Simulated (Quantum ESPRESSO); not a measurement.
# ThSb: equation of state with PBE

ThSb:

```xyz
2
Lattice="0.0000 3.1590 3.1590 3.1590 0.0000 3.1590 3.1590 3.1590 0.0000" Properties=species:S:1:pos:R:3 pbc="T T T"
Th    0.0000    0.0000    0.0000
Sb    3.1590    3.1590    3.1590
```

```yaml
Program: Quantum ESPRESSO 7.5
Task: equation of state
Functional: PBE
Potentials_or_basis: unnamed-code NC SR PBE actinides with PseudoDojo
Cutoff: 1088 eV
Density_cutoff: 4354 eV
k_mesh: 7 × 7 × 7
Occupations: fermi-dirac, width 0.05 eV
Spin: no spin polarisation
Mixing_beta: 0.5
Most_SCF_iterations: 120
SCF_threshold: 4e-10 Ry
```

```
Equilibrium volume                      : 32.35 Å³/atom
Bulk modulus                            : 79 GPa
Pressure derivative of the bulk modulus : 4.4
```

Energy against volume, from the lowest point:
| volume (Å³/atom) | energy (meV/atom) |
| --- | --- |
| 30.264 | 37.34 |
| 30.894 | 17.38 |
| 31.525 | 5.20 |
| 32.155 | 0.00 |
| 32.786 | 1.10 |
| 33.416 | 7.86 |

All runs of the series together: 9.5 min on 2 threads of Arm Neoverse V1, on a shared host.

 Zero-point motion and thermal expansion aren't in these numbers.
